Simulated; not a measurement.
# TaS₂

**What was measured.** “New Superconductivity in Layered 1T-TaS2-xSex Single Crystals Fabricated by Chemical Vapor Transport”, 2013, arxiv:1303.6715 reports, for a powder of TaS2 at 300 K: lattice constant a 3.3672 ± 0.0006 Å; lattice constant c 5.902 ± 0.0009 Å.

Method: r²SCAN, scalar-relativistic; collinear spin; PAW, 500 eV, 12×12×6 k-mesh, Gaussian smearing of 0.05 eV. The datasets are the program's generated set soft_2.

```
CELL_PARAMETERS angstrom
3.38169 0.00000 0.00000
-1.69085 2.92863 0.00000
0.00000 0.00000 6.19048
ATOMIC_POSITIONS crystal
Ta 0.00000 0.00000 0.00000
S 0.33333 0.66667 0.24457
S 0.66667 0.33333 0.75543
```

The chain of runs began from a cell as deposited in COD, expanded in volume. The relaxation kept the space group but changed the cell's proportions, one axis by 3 % at equal volume, so the results may not describe the measured structure.

Magnetic state: non-magnetic, site spin moments none.

The cell above was scaled in volume, and shape and atoms were relaxed at each volume within its symmetry. Energies are counted from the cell above.

The cell is relaxed to zero pressure at this level.

```json
{"V (Å³/atom)": "19.62", "ΔE (meV/atom)": "2.6", "P (GPa)": "1.16"}
{"V (Å³/atom)": "20.03", "ΔE (meV/atom)": "0.6", "P (GPa)": "0.51"}
{"V (Å³/atom)": "20.44", "ΔE (meV/atom)": "0.0", "P (GPa)": "0.02"}
{"V (Å³/atom)": "20.85", "ΔE (meV/atom)": "0.4", "P (GPa)": "-0.31"}
{"V (Å³/atom)": "21.25", "ΔE (meV/atom)": "1.5", "P (GPa)": "-0.53"}
{"V (Å³/atom)": "21.87", "ΔE (meV/atom)": "?", "P (GPa)": "?"}
```

(1) Fill in the withheld row.

(2) Can a bulk modulus be trusted from these points?

Answers:

(1) ΔE (meV/atom): 3.9, P (GPa): -0.69.

(2) No. The energies are smooth (scatter 0.00 meV/atom), but the fit's B0′ of 16.7 is out of the usual range: the curve is too flat or too lopsided over this range, as for soft or weakly bound crystals, and a third-order form can't fix it.

**Against experiment.** Measured lattice constant a of TaS2: 3.3672 Å (300 K; powder; “New Superconductivity in Layered 1T-TaS2-xSex Single Crystals Fabricated by Chemical Vapor Transport”, 2013, arxiv:1303.6715). This calculation gives 3.382 Å (+0.4 %). 3 values of this kind are on record (3.365 to 3.3672 Å); this one was drawn at random among those near their median, those with a stated uncertainty first. A measured lattice constant c of TaS2 is 5.902 Å (300 K; powder; “New Superconductivity in Layered 1T-TaS2-xSex Single Crystals Fabricated by Chemical Vapor Transport”, 2013, arxiv:1303.6715); the calculated 6.190 Å misses it by +4.9 %. 3 values of this kind are on record (5.897 to 5.902 Å); this one was drawn at random among those near their median, those with a stated uncertainty first. The calculation is for a static lattice, without zero-point motion or thermal expansion.

These numbers lack spin–orbit coupling. The structure is built of weakly bound layers, and this functional has no dispersion term, so their spacing and all that hangs on it (volume, the soft elastic constants, low modes, dielectric constants) are poorly given. The run is a metal.

Cost: 6 of the runs behind this (inputs of 3 atoms) needed 29 to 50 s of wall time each (median 40 s), on 4 threads of Arm Neoverse V2. Launch command: `dft run input.yaml --threads 4 --pin off --max-ram 7168MiB --backend cpu --events-out ev --progress --plain --runs-dir out`. The hosts were shared with other jobs. The program was a development build.
